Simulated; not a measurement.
# Si: what changed settings do

Aim: change settings of a sound input for Si at random, sound and unsound, see how each run ends, and step back from each failure until it runs.

Program: an electronic-structure code. Level of theory: DFT PBE, scalar-relativistic, plane waves, PAW for the reference; the trials change it, as their inputs show. These are calculated values, not measurements.

25 further runs of the same task are left out: 9 that didn't finish, 16 set aside as unsound or not needed.

## Step 1: The system as given

It takes space group Fd-3m (No. 227, cubic). The conventional cell has a = 5.444 Å, b = 5.444 Å, c = 5.444 Å, α = 90.00°, β = 90.00°, γ = 90.00°. Si (site symmetry -43m) is surrounded by 4 Si at 2.36 Å.

As a file:

```cif
data_structure
_symmetry_space_group_name_H-M 'P 1'
_symmetry_Int_Tables_number 1
_cell_length_a 3.8493
_cell_length_b 3.8493
_cell_length_c 3.8493
_cell_angle_alpha 60.000
_cell_angle_beta 60.000
_cell_angle_gamma 60.000
_cell_volume 40.33
loop_
_atom_site_label
_atom_site_type_symbol
_atom_site_fract_x
_atom_site_fract_y
_atom_site_fract_z
_atom_site_occupancy
Si1 Si 0.25000 0.25000 0.25000 1
Si2 Si 0.00000 0.00000 0.00000 1
```

Source of the structure: the Materials Project (structure only). It is taken as it stands there.

## Step 2: The reference input

input.yaml

```yaml
crystal:
  lattice:
    - [0.0, 2.7218511865, 2.7218511865]
    - [2.7218511865, 0.0, 2.7218511865]
    - [2.7218511865, 2.7218511865, 0.0]
  atoms:
    - { symbol: Si, position: [0.25, 0.25, 0.25] }
    - { symbol: Si, position: [0.0, 0.0, 0.0] }
basis:
  ecutwfc: 420
kpoints:
  mp_grid: { grid: [8, 8, 8] }
hamiltonian:
  xc: pbe
scf:
  occupations: { method: gaussian, width: 0.1 }
output:
  forces: true
  stress: true
  eigenvalues: true
```

Its results, from an earlier run: -635.8070 eV/atom at zero smearing, pressure 1.34 GPa, largest force 0.000 eV/Å, gap on the mesh 0.63 eV, in 6 SCF cycles and 1.3 s.

Settings here are deliberately varied, not converged. Energies are extrapolated to zero smearing. Many trials also carry a cap on SCF cycles, which stays when other changes are undone.

## Step 3: Trial 1

Edit input.yaml of step 2 so:

```diff
@@ -8,2 +8,3 @@
     - { symbol: Si, position: [0.0, 0.0, 0.0] }
+total_charge: 0.5
 basis:
@@ -11,3 +12,3 @@
 kpoints:
-  mp_grid: { grid: [8, 8, 8] }
+  mp_grid: { kspacing: 0.48 }
 hamiltonian:
```

Started as:

```bash
> dft run input.yaml --threads 1 --pin off --max-ram 1331MiB --backend cpu --events-out ev --progress --plain --runs-dir out
```

Output, cut to the lines that bear on the results:

```text
[...]
SCF converged after 6 iterations
Free energy (F): -1274.312868 eV
[...]
E sigma→0 (E₀):  -1274.311862 eV
Entropy (-TS):   -0.002012 eV (-1.006 meV/atom)
Fermi energy:    5.132505 eV
[...]
--- Forces (eV/Å), atoms counted from 1 ---
  atom   1  Si     0.00000000    -0.00000000    -0.00000000
  atom   2  Si     0.00000000    -0.00000000    -0.00000000
[...]
--- Stress (GPa, compression-positive) ---
        6.502394       0.000000      -0.000000
        0.000000       6.502394       0.000000
        0.000000       0.000000       6.502394
  P = ⅓ Tr σ = 6.5024 GPa (65.024 kbar)
--- Band table (eV; the first three rows and the last of 10) ---
  k-point 0: bands = ["-5.7243", "6.0932", "6.0932", "6.0932", "8.7959", "8.7959", "8.7959", "9.3792"]
[...]
```

Run time: 0.8 s. Hardware: 1 thread of Arm Neoverse N1, shared host; peak memory 0.26 GiB.

The run converges in 6 SCF iterations on 10 irreducible k-points: pressure 6.50 GPa (with the neutralising background of the charged cell), no gap on the mesh.

## Step 4: Trial 2

input.yaml

```yaml
crystal:
  lattice:
    - [0.0, 2.5873912095, 2.5873912095]
    - [2.5873912095, 0.0, 2.5873912095]
    - [2.5873912095, 2.5873912095, 0.0]
  atoms:
    - { symbol: Si, position: [0.25, 0.25, 0.25], spin: 0.5 }
    - { symbol: Si, position: [0.0, 0.0, 0.0] }
basis:
  ecutwfc: 420
kpoints:
  mp_grid: { grid: [4, 4, 4], shift: [0.25, 0.25, 0.25] }
hamiltonian:
  xc: pbe
  dispersion: d3bj
scf:
  occupations: { method: gaussian, width: 0.1 }
  lower_state_search: "off"
  algorithm: density_mixing
  max_iter: 67
output:
  forces: true
  stress: true
  eigenvalues: true
  populations: true
magnetization:
  spin_polarized: true
```

Started as:

```bash
> dft run input.yaml --threads 1 --pin off --max-ram 1331MiB --backend cpu --events-out ev --progress --plain --runs-dir out
```

Output, cut to the lines that bear on the results:

```text
Warning: crystal.symmetry: narrowed to the stabiliser of the k-point mesh — unitary ops 24 → 6; excluded 18 operations that carry the 4×4×4 mesh (shift [0.25, 0.25, 0.25]) neither onto itself nor onto its reverse (the run samples exactly the mesh kpoints.mp_grid names, as under [...]
Warning: RAYON_NUM_THREADS=1 ignored (pool sized by the plan → 1); use --threads N
[...]
Pseudopotentials: kind: paw
Pseudopotential: Si, paw, valence charge 4, recommended cutoff 420 eV (normal), Si.paw
Functional definition: PBE
[...]
Crystal: 2 atoms, lattice volume = 34.643 Å³
Basis set: ecut = 420 eV, 645 PW (Γ), exchange–correlation on 50×50×50 points (8 copies of the dense FFT grid, shifted against one another)
Bands: 9, of which v1, the nominal top of the filled ones, is band 4 counted from 1 (3 counted from 0)
Symmetry: 6 space group operations
k-points: 20 of 64
[...]
Starting moments: Σ|m| = 0.5 μB on 1 of 2 sites
[...]
SCF iter   1: F=—  HF=-1272.129370 eV  |F-HF|=—  |Δ(HF+E_count)|=         —  Δρ=3.14e-2 (↑2.76e-2 ↓3.14e-2)  dr2=1.02e0  dr2_m=2.40e-2  M=0.000 μB ∫|m|=0.073 μB  β_m=0.30  ethr=3.10e-3  ⟨swp⟩=5.8  Hψ=2965  notcnv=0
[...]
WARN: the starting moments were not kept: the SCF closed with an absolute magnetisation of 1.0e-6 μB, where they sum to 0.5 μB in size (1 site). That is at most 0.1 of that sum. Measured as dr2_m measures the in/out step, that magnetisation stands 1.2e-13 eV from none, at or under the [...]
SCF converged after 13 iterations
Magnetization: 0.0000 μB (4.0000 up, 4.0000 down)
Absolute magnetization: 0.0000 μB (∫|ρ↑−ρ↓|, with the PAW one-centre terms)
Spin contamination: 0.0000 ħ² per cell (⟨S²⟩ above its minimum at these occupations)
Per-site moments (μB) at R_I (Å): [(1.2857787662357428e-7, 0.924307938244162), (-9.304298968261654e-8, 0.924307938244162)]
Free energy (F): -1271.888477 eV
[...]
E sigma→0 (E₀):  -1271.888473 eV
Entropy (-TS):   -0.000008 eV (-0.004 meV/atom)
Fermi energy:    8.028733 eV
[...]
--- Forces (eV/Å), atoms counted from 1 ---
  atom   1  Si     0.02269332     0.02269332     0.02269332
  atom   2  Si    -0.02269323    -0.02269323    -0.02269323
[...]
--- Stress (GPa, compression-positive) ---
       18.064653      -0.822477      -0.822477
       -0.822477      18.064653      -0.822477
       -0.822477      -0.822477      18.064653
  P = ⅓ Tr σ = 18.0647 GPa (180.647 kbar)
--- Band table (eV; the first three rows and the last of 40) ---
  k-point 0 ↑: bands = ["-5.0925", "7.3348", "7.7806", "7.7806", "10.6208", "10.6208", "10.6284", "13.2745", "15.4614"]
[...]
--- Löwdin populations: 2 sites ---
  site symbol       q [e]    m [muB]
     0     Si      3.9600     0.0000
     1     Si      3.9600    -0.0000
  spilling = 0.010005 (of n_electrons = 8.000000)
```

It took 5 s on 1 thread of Arm Neoverse N1, shared host; peak memory 0.27 GiB.

The run converges in 13 SCF iterations on 20 irreducible k-points: pressure 18.06 GPa, largest force 0.039 eV/Å, gap between the k-points 0.50 eV, cell moment 0.00 μB. It warns that the starting moments were lost; that the mesh lowers the symmetry.

## Step 5: Trial 3

Edit input.yaml of step 2 so:

```diff
@@ -11,7 +11,10 @@
 kpoints:
-  mp_grid: { grid: [8, 8, 8] }
+  mp_grid: { grid: [2, 2, 2], shift: [0.25, 0.25, 0.25] }
 hamiltonian:
   xc: pbe
+  dispersion: rvv10
 scf:
-  occupations: { method: gaussian, width: 0.1 }
+  occupations: { method: tetrahedron_uncorrected }
+  algorithm: density_mixing
+  max_iter: 80
 output:
```

Started as:

```bash
> dft run input.yaml --threads 1 --pin off --max-ram 1331MiB --backend cpu --events-out ev --progress --plain --runs-dir out
```

Output:

```text
Error: inconsistent input (hamiltonian.dispersion, hamiltonian.xc): `dispersion: rvv10` has no transferable b for PBE exchange — Sabatini et al. (2013) fitted b=6.3 to rPW86, and the PBE refits of Peng & Perdew (2017) are task-dependent (b=6.6 S22 / b=10.0 layered). Use `xc: {exchange: rpw86, correlation: pbe}` for the original rVV10 or `xc: r2scan` for the r²SCAN+rVV10 pairing
```

It took 0.02 s on 1 thread of Arm Neoverse N1, shared host; peak memory 0.05 GiB.

The program refuses the input.

## Step 6: Trial 3, with the dispersion correction set back

Edit input.yaml of step 5 so:

```diff
@@ -14,3 +14,2 @@
   xc: pbe
-  dispersion: rvv10
 scf:
```

Started as:

```bash
> dft run input.yaml --threads 1 --pin off --max-ram 1331MiB --backend cpu --events-out ev --progress --plain --runs-dir out
```

Output, cut to the lines that bear on the results:

```text
Warning: crystal.symmetry: narrowed to the stabiliser of the k-point mesh — unitary ops 48 → 12; excluded 36 operations that carry the 2×2×2 mesh (shift [0.25, 0.25, 0.25]) neither onto itself nor onto its reverse (the run samples exactly the mesh kpoints.mp_grid names, as under [...]
Warning: RAYON_NUM_THREADS=1 ignored (pool sized by the plan → 1); use --threads N
band count auto-derived: 10 (N_el = 8.0; filled up to band 4; 8 by the electrons, moments and atoms)
[...]
Pseudopotentials: kind: paw
Pseudopotential: Si, paw, valence charge 4, recommended cutoff 420 eV (normal), Si.paw
Functional definition: PBE
[...]
Crystal: 2 atoms, lattice volume = 40.330 Å³
Basis set: ecut = 420 eV, 749 PW (Γ), exchange–correlation on 54×54×54 points (8 copies of the dense FFT grid, shifted against one another)
Bands: 10, of which v1, the nominal top of the filled ones, is band 4 counted from 1 (3 counted from 0)
Symmetry: 12 space group operations
k-points: 4 of 8
[...]
SCF iter   1: F=—  HF=-1270.504209 eV  |F-HF|=—  |Δ(HF+E_count)|=         —  Δρ=1.16e-2  dr2=5.12e-2  ethr=1.77e-3  ⟨swp⟩=6.0  Hψ=324  notcnv=0
[...]
SCF iter   6: F=-1270.496164 eV  HF=-1270.496164 eV  |F-HF|=2.34e-9  |Δ(HF+E_count)|=   1.76e-7  Δρ=1.97e-6  dr2=1.25e-9  ethr=1.07e-9  ⟨swp⟩=4.2  Hψ=196  notcnv=0
[...]
SCF converged after 6 iterations
Free energy (F): -1270.496164 eV
[...]
E sigma→0 (E₀):  -1270.496164 eV
Fermi energy:    5.980500 eV
[...]
--- Forces (eV/Å), atoms counted from 1 ---
  atom   1  Si     0.05704046     0.05704046     0.05704046
  atom   2  Si    -0.05704046    -0.05704046    -0.05704046
[...]
--- Stress (GPa, compression-positive) ---
        4.956997      -3.532072      -3.532072
       -3.532072       4.956997      -3.532072
       -3.532072      -3.532072       4.956997
  P = ⅓ Tr σ = 4.9570 GPa (49.570 kbar)
--- Band table (eV) ---
  k-point 0: bands = ["-5.4550", "4.6878", "5.9805", "5.9805", "8.6853", "9.2176", "9.2176", "10.9487", "13.4538", "13.4538"]
[...]
```

It took 0.59 s on 1 thread of Arm Neoverse N1, shared host; peak memory 0.25 GiB.

The run converges in 6 SCF iterations on 4 irreducible k-points: energy 559 meV per atom above the reference, pressure 4.96 GPa, largest force 0.099 eV/Å, gap between the k-points 1.15 eV. It warns that the mesh lowers the symmetry.

(Continued in part 2 of 2.)
